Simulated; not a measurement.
HfN:

```xyz
2
Lattice="0.0000 2.2560 2.2560 2.2560 0.0000 2.2560 2.2560 2.2560 0.0000" Properties=species:S:1:pos:R:3 pbc="T T T"
Hf    0.0000    0.0000    0.0000
N     2.2560    2.2560    2.2560
```

Base run:

```yaml
Program: an electronic-structure code
Functional: r2SCAN
Potentials_or_basis: all-electron LAPW, scalar-relativistic
Cutoff: 344 eV (chosen from the basis error)
Basis_error_allowed: 0.001 eV/atom
k_mesh: 10 × 10 × 10
Occupations: fermi-dirac, width 0.05 eV
Spin: no spin polarisation
```

Its results: pressure 2.6 GPa.

Problem. The run is repeated on the same cell with these changes: functional from r2SCAN to LDA. What comes out?

Solution. Pressure -8.2 GPa.

Timing: of two timed runs behind this, the shorter needed 11 s of wall time and the longer 22 s, on one thread of Arm Neoverse V1 or Intel Xeon Platinum 8488C (Sapphire Rapids). Shared hosts; development build.
